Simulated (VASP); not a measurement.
The system is HfS2.

```
Hf S
1.0
     3.63966    0.00000    0.00000
    -1.81983    3.15204    0.00000
     0.00000    0.00000    6.05556
Hf S
1 2
Direct
  0.00000 0.00000 0.00000
  0.66667 0.33333 0.76395
  0.33333 0.66667 0.23605
```

The cell is a database's computed one.

```yaml
Program: VASP 6.6.1
Task: relaxation of cell and atoms
Functional: PBE
Dispersion: D3(BJ)
Potentials_or_basis: VASP PAW PBE potentials, release 64 (Hf_pv, S)
Cutoff: 600 eV
k_mesh: 9 × 9 × 5
Occupations: gaussian, width 0.03 eV
Spin: no spin polarisation
```

At the start: pressure -1.0 GPa; volume 23.16 Å³/atom.

**Question.** Where does the relaxation end?

**Answer.** Over 13 steps the energy falls by 9.9 meV/atom and the volume is 21.55 Å³/atom (-6.9 %); space group P-3m1 (No. 164, to 0.05 Å).

The path:
| step | energy change (eV) | largest force (eV/Å) | pressure (GPa) | volume (Å³) |
| --- | --- | --- | --- | --- |
| 1 | 0.0000 | 0.1620 | -1.05 | 69.47 |
| 2 | -0.0063 | 0.3158 | 0.69 | 67.96 |
| 3 | -0.0064 | 0.2992 | 0.54 | 68.12 |
| 4 | -0.0120 | 0.1578 | 0.15 | 67.80 |
| 5 | -0.0134 | 0.0495 | -0.13 | 67.56 |
| 6 | -0.0167 | 0.0398 | -0.23 | 67.30 |
| 7 | -0.0244 | 0.0082 | -0.52 | 66.52 |
| 8 | -0.0259 | 0.0638 | -0.91 | 64.92 |
| 9 | -0.0279 | 0.0192 | -0.73 | 65.70 |
| 10 | -0.0287 | 0.1172 | 0.54 | 64.57 |
| 11 | -0.0292 | 0.0652 | 0.06 | 64.99 |
| 12 | -0.0296 | 0.0379 | 0.03 | 64.84 |
| 13 | -0.0298 | 0.0014 | 0.02 | 64.65 |

Final structure:
```
CELL_PARAMETERS angstrom
3.59684 0.00000 0.00000
-1.79842 3.11495 0.00000
0.00000 0.00000 5.77000
ATOMIC_POSITIONS crystal
Hf 0.00000 0.00000 0.00000
S 0.66667 0.33333 0.74784
S 0.33333 0.66667 0.25216
```

Timing: the PBE+D3(BJ) cell relaxation behind this (3 atoms in its input) needed 80 s (wall time) on 4 MPI ranks of Intel Xeon 6975P-C (Granite Rapids). The command was `mpirun -np 4 vasp_std > vasp.out`. The host was shared with other jobs.
